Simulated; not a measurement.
The cell is Rb2Te (Fm-3m) from a database structure; cell and atoms were relaxed with r2SCAN. The symmetry is Fm-3m (No. 225, cubic); a = 8.552 Å in the conventional setting, 52.13 Å³ an atom. Rb has 4 Te at 3.70 Å; Te has 8 Rb at 3.70 Å.

```cif
data_structure
_symmetry_space_group_name_H-M 'P 1'
_symmetry_Int_Tables_number 1
_cell_length_a 6.0474
_cell_length_b 6.0474
_cell_length_c 6.0474
_cell_angle_alpha 60.000
_cell_angle_beta 60.000
_cell_angle_gamma 60.000
_cell_volume 156.38
loop_
_atom_site_label
_atom_site_type_symbol
_atom_site_fract_x
_atom_site_fract_y
_atom_site_fract_z
_atom_site_occupancy
Rb1 Rb 0.25000 0.25000 0.25000 1
Rb2 Rb 0.75000 0.75000 0.75000 1
Te1 Te 0.00000 0.00000 0.00000 1
```

The questions ask for values computed with a PAW code on this geometry. Non-magnetic throughout; all numbers are computed.

Given (6×6×6 mesh): The PBE gap is indirect, 1.91 eV (X to Γ), below the direct gap of 2.12 eV at Γ.

(1) Estimate the gap with PBE+SOC on 6×6×6.

(2) What does r2SCAN give for the gap (6×6×6 mesh)?

(3) How does the gap change from PBE to PBE0 (4×4×4)?

(4) Order these levels by the gap that they give, smallest first.
A. HSE06
B. DDH-PBE0
C. PBE0
D. PBE
E. LDA
F. r2SCAN

(5) What does G0W0@PBE with 466 empty bands, a screening cutoff of 120 eV and a 4×4×4 mesh give?

(6) Roughly how does the cost of the PBE+SOC run (6×6×6) compare with r2SCAN's (6×6×6)?

## Answers

(1) With PBE+SOC the valence top lies at X and the conduction bottom at Γ, 1.73 eV higher; the smallest vertical gap, at Γ, is 1.92 eV. The gap differs by -0.18 eV from PBE's.

(2) With r2SCAN the valence top lies at X and the conduction bottom at Γ, 2.29 eV higher; the smallest vertical gap, at Γ, is 2.49 eV. The gap differs by +0.38 eV from PBE's.

(3) The PBE0 gap is indirect, 3.33 eV (X to Γ), below the direct gap of 3.52 eV at Γ. The gap differs by +1.42 eV from PBE's.

(4) E (1.65 eV), D (1.91 eV), F (2.29 eV), A (2.66 eV), C (3.33 eV), B (3.56 eV).

(5) 3.26 eV (PBE's gap over the path plus the quasiparticle shift read on the mesh). Over the mesh points the PBE gap of 1.91 eV becomes a quasiparticle gap of 3.26 eV (X to Γ), a change of +1.35 eV. Renormalisation factors Z lie between 0.74 and 0.82. The G0W0 figures hold for the stated bands, cutoff and mesh and aren't extrapolated.

(6) About 3 times as much (27 core-seconds against 9 core-seconds, on 2 threads of Arm Neoverse V2, on a shared host).

Only the levels marked +SOC include spin-orbit coupling.

The meshes of the hybrids are coarse, so their gaps aren't converged to the digits shown.
